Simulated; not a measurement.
## Two inputs for Na₂In₂GeSe₆

This input was run with an electronic-structure code:

```yaml
crystal:
  lattice:
    - [6.3535, -4.05785, 0.0]
    - [6.3535, 4.05785, 0.0]
    - [-4.0910217599, 0.0, 12.086403144]
  atoms:
    - { symbol: Na, position: [0.186, 0.3332, 0.4909] }
    - { symbol: Na, position: [0.3332, 0.186, 0.9909] }
    - { symbol: Na, position: [0.3593, 0.7253, 0.3308] }
    - { symbol: Na, position: [0.7253, 0.3593, 0.8308] }
    - { symbol: In, position: [0.84458, 0.97724, 0.48767] }
    - { symbol: In, position: [0.97724, 0.84458, 0.98767] }
    - { symbol: In, position: [0.65036, 0.80374, 0.6827] }
    - { symbol: In, position: [0.80374, 0.65036, 0.1827] }
    - { symbol: Ge, position: [0.19629, 0.74753, 0.73835] }
    - { symbol: Ge, position: [0.74753, 0.19629, 0.23835] }
    - { symbol: Se, position: [0.04568, 0.05758, 0.68397] }
    - { symbol: Se, position: [0.05758, 0.04568, 0.18397] }
    - { symbol: Se, position: [0.7886, 0.30508, 0.43028] }
    - { symbol: Se, position: [0.30508, 0.7886, 0.93028] }
    - { symbol: Se, position: [0.04269, 0.65217, 0.36947] }
    - { symbol: Se, position: [0.65217, 0.04269, 0.86947] }
    - { symbol: Se, position: [0.52114, 0.96874, 0.51195] }
    - { symbol: Se, position: [0.96874, 0.52114, 0.01195] }
    - { symbol: Se, position: [0.47325, 0.55565, 0.64993] }
    - { symbol: Se, position: [0.55565, 0.47325, 0.14993] }
    - { symbol: Se, position: [0.01227, 0.54347, 0.69221] }
    - { symbol: Se, position: [0.54347, 0.01227, 0.19221] }
kpoints:
  mp_grid: { grid: [6, 6, 4] }
scf:
  occupations: { method: fermi_dirac, width: 0.02 }
hamiltonian:
  xc: r2scan
  pseudopotentials: { kind: paw }
output:
  forces: true
  stress: true
  populations: true
  efg:
    quadrupole_moments_barn: { Na: 0.104, In: 0.772, Ge: -0.196 }
    contact_densities: true
```

It converged. Of its output the block on the nuclei alone is shown, without the SCF iterations, energies, forces and stress (one atom of each set):

```
--- PAW observables at the nuclei: V_zz in 10²¹ V/m², potentials from the cell's mean, atoms counted from 1 ---
  atom   1  Na V_zz =    -0.823025   η = 0.4932   by run symmetry: allowed   C_q = -2.0697 MHz
            electrostatic potential = -978.653596 V   contact ρ = 5892.823146 e/Å³
  atom   3  Na V_zz =    +0.947453   η = 0.0563   by run symmetry: allowed   C_q = +2.3826 MHz
            electrostatic potential = -978.701954 V   contact ρ = 5892.926815 e/Å³
  atom   5  In V_zz =    +5.739046   η = 0.1269   by run symmetry: allowed   C_q = +107.1301 MHz
            electrostatic potential = -7934.025024 V   contact ρ = 1132256.969508 e/Å³
  atom   7  In V_zz =    +5.603763   η = 0.8407   by run symmetry: allowed   C_q = +104.6048 MHz
            electrostatic potential = -7933.993632 V   contact ρ = 1132256.761973 e/Å³
  atom   9  Ge V_zz =    -1.350046   η = 0.9401   by run symmetry: allowed   C_q = +6.3982 MHz
            electrostatic potential = -4318.127833 V   contact ρ = 210058.332335 e/Å³
  atom  11  Se V_zz =   -31.793830   η = 0.8079   by run symmetry: allowed
            electrostatic potential = -4708.247320 V   contact ρ = 262660.980137 e/Å³
  atom  13  Se V_zz =   -31.018389   η = 0.7474   by run symmetry: allowed
            electrostatic potential = -4708.281252 V   contact ρ = 262660.945997 e/Å³
  atom  15  Se V_zz =   -26.225980   η = 0.6218   by run symmetry: allowed
            electrostatic potential = -4708.413896 V   contact ρ = 262654.221455 e/Å³
  atom  17  Se V_zz =   -26.115255   η = 0.4151   by run symmetry: allowed
            electrostatic potential = -4708.457841 V   contact ρ = 262653.322913 e/Å³
  atom  19  Se V_zz =   -30.418221   η = 0.7898   by run symmetry: allowed
            electrostatic potential = -4708.200830 V   contact ρ = 262659.334540 e/Å³
  atom  21  Se V_zz =   -31.217383   η = 0.8572   by run symmetry: allowed
            electrostatic potential = -4708.276853 V   contact ρ = 262660.459423 e/Å³
```

Question: Can these gradients be trusted, and how do they compare with a run on standard settings?

Answer: As results of these settings, within the limits told below. Against the standard input the change is `hamiltonian.xc`: pbe → r2scan; `kpoints.mp_grid.grid`: [4, 4, 3] → [6, 6, 4]. A site carries the number of its first atom; V_zz in 10²¹ V/m².

| site | V_zz standard | η standard | V_zz here | η here |
| --- | --- | --- | --- | --- |
| Na1 | -0.77 | 0.48 | -0.82 | 0.49 |
| Na3 | 0.88 | 0.05 | 0.95 | 0.06 |
| In5 | 5.59 | 0.14 | 5.74 | 0.13 |
| In7 | 5.52 | 0.82 | 5.60 | 0.84 |
| Ge | -1.36 | 0.95 | -1.35 | 0.94 |
| Se11 | -32.0 | 0.76 | -31.8 | 0.81 |
| Se13 | -30.9 | 0.71 | -31.0 | 0.75 |
| Se15 | -26.6 | 0.60 | -26.2 | 0.62 |
| Se17 | -26.5 | 0.41 | -26.1 | 0.42 |
| Se19 | -30.2 | 0.75 | -30.4 | 0.79 |
| Se21 | -31.0 | 0.82 | -31.2 | 0.86 |

The largest change of V_zz is on Se17, from -26.5 to -26.1. The whole tensor moves most on Se21, by 0.89 along its most changed direction. In per cent, |V_zz| changes by +7 to +8 on Na, +2 to +3 on In, -1 on Ge, -1 to +1 on Se (all sites that start above 0.5). The cutoff that the program takes moves with it, from 420 to 500 eV. SCF iterations: 7 and 8.

On the reference run: The largest force is 0.4 eV/Å, so the atoms aren't at the calculated equilibrium and relaxing them would move these values. Without spin–orbit coupling (the program notes it for In) the gradients can shift by some per cent, and by up to a factor of two, as the program warns.

Of two timed runs behind this (inputs of 22 atoms), the shorter needed 37 s of wall time and the longer 2.3 min, on 4 threads of AMD EPYC 9R45 (Zen 5). Launch command: `dft run input.yaml --threads 4 --pin off --max-ram 8192MiB --backend cpu --events-out ev --progress --plain --runs-dir out`. The hosts were shared, and the program was a development build.
